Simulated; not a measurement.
# Na4BeAlSi4ClO12: a ladder of calculations

Cell of run 1: a COD entry.

Space group I-4 (No. 82); a = 8.6400, c = 8.8730 Å.

| site | Wyckoff | site symmetry | x | y | z |
| --- | --- | --- | --- | --- | --- |
| Na | 8g | 1 | 0.1563 | 0.1972 | 0.1818 |
| Be | 2c | -4.. | 0.0000 | 0.5000 | 0.2500 |
| Al | 2d | -4.. | 0.5000 | 0.0000 | 0.2500 |
| Si | 8g | 1 | 0.0127 | 0.2533 | 0.4958 |
| Cl | 2a | -4.. | 0.0000 | 0.0000 | 0.0000 |
| O12 | 8g | 1 | 0.1504 | 0.1343 | 0.4417 |
| O16 | 8g | 1 | 0.3472 | 0.0385 | 0.6488 |
| O20 | 8g | 1 | 0.4256 | 0.1486 | 0.1377 |

One atom of each set is listed; the run and its k-mesh use a cell of 23 atoms with edges of 7.55, 7.55, 7.55 Å.

Relaxed positions (PBE, cell held):

Na (0.1519, 0.1960, 0.1795)
Be (0.0000, 0.5000, 0.2500)
Al (0.5000, 0.0000, 0.2500)
Si (0.0142, 0.2538, 0.4958)
Cl (0.0000, 0.0000, 0.0000)
O12 (0.1509, 0.1327, 0.4379)
O16 (0.3476, 0.0412, 0.6495)
O20 (0.4185, 0.1470, 0.1372)

All runs are DFT with the program (plane waves and PAW, scalar-relativistic unless spin–orbit coupling is named, Γ-centred meshes, Fermi–Dirac smearing where given) in this cell.

Run 1: PBE, atoms as given; 420 eV, 4×4×4 k-points, smearing 0.02 eV.
Run 2: PBE, atoms relaxed; 420 eV, 4×4×4 k-points, smearing 0.02 eV.
Run 3: r2SCAN, at the relaxed atoms; 500 eV, 4×4×4 k-points, smearing 0.02 eV.
Run 4: PBE, gradients read without the response of the cores, at the relaxed atoms; 420 eV, 4×4×4 k-points, smearing 0.02 eV.

```tsv
run	Si V_zz (η)	O12 V_zz (η)	O16 V_zz (η)	O20 V_zz (η)
1	-3.01 (0.71)	8.05 (0.25)	5.69 (0.10)	6.04 (0.42)
2	-2.95 (0.70)	8.33 (0.28)	5.97 (0.11)	6.32 (0.46)
3	-3.01 (0.68)	8.22 (0.27)	5.79 (0.12)	6.17 (0.44)
4	?	?	?	?
```

V_zz in 10²¹ V/m²; 4 of the 8 sets of like atoms are followed.

Task: Estimate the row of run 4.

Result: Si: -2.75 (0.70); O12: 8.59 (0.28); O16: 6.17 (0.11); O20: 6.52 (0.46). It lies nearest to run 2, from whose tensors on these sites it differs by 0.26 at most (largest principal value of the difference, on O12). Taken one at a time, the positions of the atoms (as given or relaxed) move the tensors on these sites by up to 0.43 (largest principal value of the change, on O16), the response of the cores by 0.26 (O12), the functional (r2SCAN with its higher cutoff) by 0.24 (O16).

In runs 1, 3 the atoms aren't at the calculated equilibrium (largest force 0.65, 0.39 eV/Å).

Time and hardware: 4 timed runs behind this (inputs of 23 atoms) took 30 to 98 s of wall time each, on one thread of AMD EPYC 9R14 (Zen 4). Launch command: `dft run input.yaml --threads 1 --pin off --max-ram 3072MiB --backend cpu --events-out ev --progress --plain --runs-dir out`. The hosts were shared, so the times are rough. The program was a development build.
